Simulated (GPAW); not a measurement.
Crystal: CdS (Greenockite).

```
Cd S
1.0
     4.15000    0.00000    0.00000
    -2.07500    3.59401    0.00000
     0.00000    0.00000    6.73700
Cd S
2 2
Direct
  0.66667 0.33333 0.50000
  0.33333 0.66667 0.00000
  0.66667 0.33333 0.87500
  0.33333 0.66667 0.37500
```

| Quantity | Value |
| --- | --- |
| Program | GPAW 26.7.0 |
| Task | relaxation of cell and atoms |
| Functional | PBEsol |
| Dispersion | D3 |
| Potentials or basis | PAW data sets generated in the run's folder for this functional |
| Cutoff | 600 eV |
| Basis | pw |
| k mesh | 5 × 5 × 3 |
| Occupations | fermi-dirac, width 0.05 eV |
| Spin | no spin polarisation |

At the start: pressure -2.9 GPa; volume 25.12 Å³/atom.

Problem. Where does the relaxation end?

Solution. Over 5 steps the energy falls by 11.1 meV/atom and the volume is 23.97 Å³/atom (-4.6 %); space group P6_3mc (No. 186, to 0.05 Å).

The path:
| step | energy change (eV) | largest force (eV/Å) | pressure (GPa) | volume (Å³) |
| --- | --- | --- | --- | --- |
| 1 | 0.0000 | 0.0725 | -2.91 | 100.48 |
| 2 | -0.0087 | 0.0617 | -2.65 | 99.99 |
| 3 | -0.0438 | 0.0428 | 0.16 | 95.57 |
| 4 | -0.0442 | 0.0269 | -0.06 | 95.89 |
| 5 | -0.0443 | 0.0184 | -0.07 | 95.90 |

Final structure:
```yaml
crystal:
  lattice:
    - [4.08413, 0.00000, 0.00000]
    - [-2.04207, 3.53696, 0.00000]
    - [0.00000, 0.00000, 6.63873]
  atoms:
    - { symbol: Cd, position: [0.66667, 0.33333, 0.49877] }
    - { symbol: Cd, position: [0.33333, 0.66667, 0.99877] }
    - { symbol: S, position: [0.66667, 0.33333, 0.87623] }
    - { symbol: S, position: [0.33333, 0.66667, 0.37623] }
```

Caveat: the real-space grid changes only in steps as the cell moves.

Time and hardware: the PBEsol+D3 cell relaxation behind this (4 atoms in its input) took 80 s of wall time on one thread of Arm Neoverse V2. The host was shared with other jobs, which can slow a run.
